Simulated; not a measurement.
# BN (P6_3/mmc): optical spectrum

Where does BN (P6_3/mmc) absorb light? Wanted for BN (P6_3/mmc): an optical spectrum.

The COD entry's cell or inner coordinates are ideal or old and differ from later refinements, so a difference from it is no clean test against experiment.

Computed with an electronic-structure code through its Python package. Level of theory: DFT PBEsol+D4, plane waves, PAW.

**Experimental background.**

Q: Is the gap direct or indirect, and at what energy does it appear?

A: In bulk crystals it is indirect. Photoluminescence at 8 K from crystals grown at high pressure and temperature shows phonon-assisted lines at 5.76, 5.79, 5.86 and 5.89 eV, which the authors take as proof of an indirect gap [3]. Reflectance of a bulk crystal at 10 K has a maximum at 6.1 eV, assigned to direct excitons [6]. A film laid down on sapphire by pulsed laser deposition absorbs most strongly near 214 nm at room temperature, and a Tauc plot was read as a direct gap of about 5.95 eV [8]. That reading is doubtful as a band gap, since the Tauc construction assumes band-to-band absorption without excitonic effects and the edge here is strongly excitonic. An exciton lies below the quasiparticle gap of its own kind, direct or indirect, by its binding energy, some tenths of an eV, and the phonon-assisted lines lie lower still by the energy of the emitted phonon.

Q: How wide are the valence bands?

A: Angle-resolved photoemission at 25 K, on a bulk-like flake exfoliated onto Nb-doped TiO₂, gives 6.8 eV for the π band and 19.4 eV for the π and σ bands together [5].

Q: What are the zone-centre phonon frequencies?

A: The high-frequency in-plane E₂g Raman mode lies at 1366.6 ± 0.2 cm⁻¹ as a mean over six bulk crystals [1], and at 1365.46 ± 0.04 cm⁻¹ in a floating-zone crystal of natural isotopic composition at 295 K [2]. The difference of 1.1 cm⁻¹ exceeds both stated errors and may come from spectrometer calibration. The interlayer shear mode of the same floating-zone crystal is at 51.78 ± 0.09 cm⁻¹ [2]. The infrared-active in-plane E₁u TO mode, fitted to room-temperature reflectance of three epitaxial films on sapphire between 8 and 60 nm thick, falls between 1367.15 and 1368.66 cm⁻¹ [7]; strain may contribute to this spread.

Q: How strongly do the layers bind?

A: Force microscopy on small mesas in ambient air at room temperature gives a cohesion energy of 0.326 ± 0.026 J/m² when the layers are pulled apart and 0.372 ± 0.015 J/m² when they are sheared [4]. The authors suggest that a little friction raises the shear result [4]. The first value is therefore the better one to set beside a calculated interlayer binding energy.

Q: What does pressure do?

A: Earlier work quoted in [3] found that the absorption edge moves down by 36 ± 1 meV/GPa up to 2.3 GPa. Other earlier measurements, also quoted there, show the high- and low-frequency E₂g modes rising by about 4 and 5 cm⁻¹/GPa between 0 and 11 GPa, and place the change to wurtzite BN near 13 GPa [3]. That pressure probably marks a kinetic onset on compression, so it is not a test of the enthalpy crossing between the two phases.

Sources

[1] "Raman Signature and Phonon Dispersion of Atomically Thin Boron Nitride" (2020, arXiv:2008.01656)
[2] "Growth of hexagonal BN crystals by traveling-solvent floating zone" (2024, arXiv:2412.17195)
[3] "Spontaneous emission of color centers at 4eV in hexagonal boron nitride under hydrostatic pressure" (2019, arXiv:1905.07985)
[4] "Direct measurements of interfacial adhesion in 2D materials and van der Waals heterostructures in ambient air" (2020, doi:10.1038/s41467-020-19411-7)
[5] "Electronic Structure of Exfoliated and Epitaxial Hexagonal Boron Nitride" (2018, arXiv:1807.11252)
[6] "Direct band-gap crossover in epitaxial monolayer boron nitride" (2019, doi:10.1038/s41467-019-10610-5)
[7] "Temperature induced giant shift of phonon energy in epitaxial boron nitride layers" (2022, arXiv:2204.12905)
[8] "Unidirectional domain growth of hexagonal boron nitride thin films" (2022, arXiv:2208.09469)

The runs below aren't set against these values.

## Step 1: Starting point

It takes space group P6_3/mmc (No. 194, hexagonal). The conventional cell has a = 2.498 Å, b = 2.498 Å, c = 6.636 Å, α = 90.00°, β = 90.00°, γ = 120.00°. B (site symmetry -6m2) is surrounded by 3 N at 1.44 Å. N (site symmetry -6m2) has 3 B at 1.44 Å in its first shell of neighbours.

Input file bn.vasp:

```text
BN
1.0
   2.49824000    0.00000000    0.00000000
  -1.24912000    2.16353930    0.00000000
   0.00000000    0.00000000    6.63570000
B N
2 2
Direct
   0.33333333    0.66666667    0.25000000
   0.66666667    0.33333333    0.75000000
   0.33333333    0.66666667    0.75000000
   0.66666667    0.33333333    0.25000000
```

## Step 2: Script

Contents of bn.py:

```python
"""Independent-particle optical spectrum of BN."""

import dft
from ase.io import read
import numpy as np

FILLING = "Fermi-Dirac"
SIGMA = 0.05
KMESH = (12, 12, 4)
FUNCTIONAL = "PBEsol"
VDW = "D4"

atoms = read("bn.vasp", format="vasp")
crystal = dft.Crystal.from_ase(atoms)

calculation = (
    crystal.calculation()
    .occupations(FILLING, width=SIGMA)
    .kpoints(*KMESH)
    .functional(FUNCTIONAL, dispersion=VDW)
    .optics(energy_step=0.05, nscf_kmesh=(12, 12, 4), broadening_width=0.2, spectra_wanted_up_to=8)
)
done = calculation.run(threads=1, pin="off")
spectra = done.optics()
energy, filling = np.asarray(spectra.photon_energy_ev), spectra.band_filling
gapped = filling.kind == "insulating"
eps1 = np.asarray(filling.eps1 if gapped else filling.eps1_interband)[:3].mean(axis=0)
eps2 = np.asarray(filling.eps2 if gapped else filling.eps2_interband)[:3].mean(axis=0)
print("filling:", filling.kind, "- valid up to", round(spectra.valid_up_to_ev, 2), "eV,", spectra.n_bands, "bands")
top = min(10, spectra.valid_up_to_ev)
# mean of xx, yy and zz; between bands only where the bands are partly filled
print("E (eV)    eps1      eps2")
for e in np.arange(0.5, top + 0.01, 0.5):
    print(f"{e:5.1f} {np.interp(e, energy, eps1):9.3f} {np.interp(e, energy, eps2):9.3f}")
if gapped:
    print("eps_inf, bands beyond those summed included:", np.round(filling.eps_inf[:3], 3))
print("f-sum electrons:", np.round(filling.get("f_sum_n_eff"), 3))
```

## Step 3: The calls as engine input

The package turns the script's settings into the engine's input:

```yaml
crystal:
  lattice:
    - [2.49824, 0.0, 0.0]
    - [-1.24912, 2.1635393, 0.0]
    - [0.0, 0.0, 6.6357]
  atoms:
    - { symbol: B, position: [0.33333333, 0.66666667, 0.25] }
    - { symbol: B, position: [0.66666667, 0.33333333, 0.75] }
    - { symbol: "N", position: [0.33333333, 0.66666667, 0.75] }
    - { symbol: "N", position: [0.66666667, 0.33333333, 0.25] }
kpoints:
  mp_grid:
    grid: [12, 12, 4]
hamiltonian:
  xc: pbesol
  dispersion: d4
scf:
  occupations:
    method: fermi_dirac
    width: 0.05
output:
  optics:
    de: 0.05
    sigma: 0.2
    nscf_kmesh:
      grid: [12, 12, 4]
    bands:
      spectra_wanted_up_to: 8.0
```

## Step 4: Running it

Command:

```console
python bn.py
```

The program printed:

```text
DeckWarning: basis.ecutwfc = 420 eV, auto-derived from the records' recommended cutoffs: set by B (normal level)
filling: insulating - valid up to 13.53 eV, 16 bands
E (eV)    eps1      eps2
  0.5     4.100     0.000
  1.0     4.148     0.000
  1.5     4.231     0.000
  2.0     4.361     0.000
  2.5     4.554     0.000
  3.0     4.844     0.000
  3.5     5.310     0.000
  4.0     6.187     0.000
  4.5     9.016     1.054
  5.0     7.654     5.300
  5.5     5.858     8.804
  6.0    -0.534     6.635
  6.5    -0.391     3.247
  7.0     0.345     2.045
  7.5     0.934     1.416
  8.0     1.471     1.044
  8.5     2.038     0.816
  9.0     2.893     0.723
  9.5     3.822     2.249
 10.0     2.157     2.777
eps_inf, bands beyond those summed included: [4.929 4.929 3.09 ]
f-sum electrons: [10.381 10.381  6.264]
```

(Warnings from the package without file and line.)

Run time: 42 s. Hardware: 1 thread of Arm Neoverse V1, shared host; peak memory 0.54 GiB.

## Step 5: What the engine kept of the run

From the engine's report, whether the script printed it or not:

| item | value |
| --- | --- |
| SCF cycles in all | 7 |
| k-points solved | 57 |
| plane waves | 689 |
| bands | 12 |
| valence electrons | 16 |
| free energy (eV) | -1067.92362 |
| Fermi level (eV) | 6.844 |
| lowest empty less highest filled level on the mesh, by band count (eV) | 4.190 |

## Step 6: Results

```
            quantity                              value
         free energy  -1067.9236 eV (-266.9809 eV/atom)
     gap on the mesh                            4.19 eV
spectrum valid up to                           13.53 eV
```

**Reading.** The spectrum is that of independent particles, from transitions between bands: no excitons. The bands solved make it valid up to 13.53 eV only. On the mesh the gap is 4.19 eV; the true edges may lie between its points. Semilocal functionals usually give gaps below the measured ones. Notes:
- Of the deposited cell: the entry's cell lengths or inner coordinates differ somewhat from later room-temperature determinations.
- Averages over directions belong to no single polarisation, least of all in layered crystals.
- Independent-particle spectra on Kohn-Sham bands hold no excitons.
